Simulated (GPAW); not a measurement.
SnS, 4 atoms in the cell. The structure is orthorhombic, space group Cmcm (No. 63). Conventional cell: a = 4.148 Å, b = 11.480 Å, c = 4.177 Å, α = 90.00°, β = 90.00°, γ = 90.00°. Sn (site symmetry m2m) has 5 S at 2.63 to 2.96 Å as nearest neighbours. Around S (site symmetry m2m) lie 5 Sn at 2.63 to 2.96 Å. Measurements of this composition are mostly on another form, of space group No. 62.

| Quantity | Value |
| --- | --- |
| Program | GPAW 26.7.0 |
| Task | single point |
| Functional | PBEsol |
| Potentials or basis | PAW data sets generated in the run's folder for this functional |
| Cutoff | 450 eV |
| Basis | pw |
| k mesh | 6 × 6 × 5 |
| Occupations | fermi-dirac, width 0.05 eV |
| Spin | no spin polarisation |
| Maxiter | 120 |
| Convergence | default |

Potentials or basis: PAW data sets generated in the run's folder for this functional, pw.

Launch:

```sh
$ gpaw-setup -f PBEsol S Sn
$ OMP_NUM_THREADS=1 python run.py
```

Hardware: 1 thread of Intel(R) Xeon(R) 6975P-C (Granite Rapids), with other jobs on the host.

Question: Estimate the wall time of this run.

Answer: It took 40 s on 1 thread of Intel(R) Xeon(R) 6975P-C (Granite Rapids), on a shared host, peak memory 0.24 GiB. Counts: scf iterations 9, plane waves 2171, bands 33, k points 55.
